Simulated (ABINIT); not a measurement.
The system is NbRu.

```
Ru Nb
1.0
     3.00000    0.00000    0.00000
     0.00000    3.00000    0.00000
     0.00000    0.00000    3.38000
Ru Nb
1 1
Cartesian
  1.5000 1.5000 1.6900
  0.0000 0.0000 0.0000
```

Base run:

- Program: ABINIT 10.8.3 (patched build)
- Functional: SCAN
- Potentials or basis: JTH PAW PBE v2.0
- Cutoff: 517 eV
- k mesh: 9 × 9 × 8
- Occupations: fermi-dirac, width 0.05 eV
- Spin: no spin polarisation

Its results: band gap on the k mesh none (metal or under the smearing width); pressure 7.2 GPa.

Task: After a change of settings the same cell gave: band gap on the k mesh none (metal or under the smearing width); pressure 9.9 GPa. Which change was it?
A. functional from SCAN to revPBE
B. functional from SCAN to RPBE
C. functional from SCAN to PBEsol
D. functional from SCAN to r2SCAN

Result: D.

Caveats: the PAW data sets were made with another functional, which shifts forces and pressure a little.

Runs at the PBE level aren't shown here.

Timing: 10 timed runs behind this (inputs of 2 atoms) took 36 s to 2.3 min of wall time each (median 43 s), on one thread of Arm Neoverse V1. For example: RPBE single point, 41 s; SCAN single point, 2.3 min. This isn't a like-for-like benchmark. The hosts were shared with other jobs.
